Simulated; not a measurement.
**Elastic constants of SrAs2Pd2: input and output**

Level of theory: DFT PBEsol, scalar-relativistic, plane waves, PAW.

Launched with:
```bash
dft run input.yaml --threads 2 --pin off --max-ram 7168MiB --backend cpu --events-out ev --progress --plain --runs-dir out
```

Input (bare energies are in eV):
```yaml
crystal:
  lattice:
    - [-2.1765508933, 2.1765508933, 5.1197804652]
    - [2.1765508933, -2.1765508933, 5.1197804652]
    - [2.1765508933, 2.1765508933, -5.1197804652]
  atoms:
    - { symbol: Sr, position: [0.0, 0.0, 0.0] }
    - { symbol: As, position: [0.6242632893, 0.6242632893, 0.0] }
    - { symbol: As, position: [0.3757367107, 0.3757367107, 0.0] }
    - { symbol: Pd, position: [0.75, 0.25, 0.5] }
    - { symbol: Pd, position: [0.25, 0.75, 0.5] }
basis:
  ecutwfc: 420
kpoints:
  mp_grid: { grid: [12, 12, 12] }
hamiltonian:
  xc: pbesol
scf:
  occupations: { method: fermi_dirac, width: 0.15 }
output:
  forces: true
  stress: true
  eigenvalues: true
elastic:
  mode: relaxed_ion
  amplitude: 0.005
  stencil: two_point
```

From the output:
```
--- Elastic constants: 4 strain directions × 2 members + reference (group order 16) ---
  dense FFT box of the reference and of every strained cell: 45×45×45
  strains applied: 11, 33, 23, 12; error gains: componentwise 1.00 (the most a stress slope's error grows in a printed constant), spectral 1.41 (1 for all six strains in a standard setting)
  C = ∂σ_k/∂η_j (tension-positive GPa; Voigt order 11 22 33 23 13 12):
       153.652     41.708     73.944      0.000      0.000      0.000
        41.708    153.652     73.944      0.000      0.000      0.000
        73.947     73.947    135.658     -0.000      0.000      0.000
         0.000      0.000     -0.000     43.557      0.000      0.000
         0.000      0.000      0.000      0.000     43.557      0.000
         0.000     -0.000      0.000      0.000      0.000     22.180
  reference stress σ⁰ (GPa):      0.000      0.000     -0.001     -0.000     -0.000     -0.000
  C* (energy form; C + prestress term) asymmetry max|C*_kj − C*_jk| = 1.678e-3 GPa — a small one proves nothing (zero by symmetry where the batch's group is 432, −43m or m−3m); a large one is finite-difference/SCF noise where every solve ...
  moduli (Voigt/Reuss/Hill, GPa): K = 91.35/91.09/91.22   G = 38.75/34.70/36.73   E = 97.14   ν = 0.323
  mechanically stable: yes (min eigenvalue of sym C = 22.18 GPa)
  the stresses are not corrected for the forces that the relaxations left standing (`elastic.f_tol`)
  strain η (Voigt 11):  stress-route row diagonal C_11 = 153.65 GPa, energy-path curvature d²(F+E_count+ΔE)/dδ²/Ω₀ = 153.66 GPa
         δ    σ_11 (GPa) F (eV) n_scf n_hpsi n_pw
    -5.000e-3      -0.7760      -26935.6226175       6  160155   1914   relax 5 steps, max|allowed force component| 1.98e-6 eV/Å
     5.000e-3       0.7605      -26935.6226292       6  159591   1927   relax 3 steps, max|allowed force component| 1.85e-5 eV/Å
  strain η (Voigt 33):  stress-route row diagonal C_33 = 135.66 GPa, energy-path curvature d²(F+E_count+ΔE)/dδ²/Ω₀ = 135.66 GPa
         δ    σ_33 (GPa) F (eV) n_scf n_hpsi n_pw
    -5.000e-3      -0.6945      -26935.6227438       6   90978   1914   relax 3 steps, max|allowed force component| 3.86e-7 eV/Å
     5.000e-3       0.6621      -26935.6227776       6   92116   1924   relax 3 steps, max|allowed force component| 4.40e-7 eV/Å
  strain η (Voigt 23):  stress-route row diagonal C_44 = 43.56 GPa, energy-path curvature d²(F+E_count+ΔE)/dδ²/Ω₀ = 43.55 GPa
         δ    σ_23 (GPa) F (eV) n_scf n_hpsi n_pw
    -5.000e-3      -0.2178      -26935.6234564       6  276276   1920   relax 6 steps, max|allowed force component| 2.04e-5 eV/Å
     5.000e-3       0.2178      -26935.6234564       6  271747   1920   relax 5 steps, max|allowed force component| 1.20e-6 eV/Å
  strain η (Voigt 12):  stress-route row diagonal C_66 = 22.18 GPa, energy-path curvature d²(F+E_count+ΔE)/dδ²/Ω₀ = 22.17 GPa
         δ    σ_12 (GPa) F (eV) n_scf n_hpsi n_pw
    -5.000e-3      -0.1109      -26935.6236194       6  156206   1918   relax 2 steps, max|allowed force component| 2.64e-5 eV/Å
     5.000e-3       0.1109      -26935.6236194       6  156333   1918   relax 2 steps, max|allowed force component| 2.64e-5 eV/Å
```

The run took 25 min on 2 threads of Intel(R) Xeon(R) Platinum 8375C CPU @ 2.90GHz (Ice Lake) (shared host), peak memory 1.9 GiB.

In a metal, frequencies and elastic constants depend on the k mesh and the smearing, soft modes and shear constants most.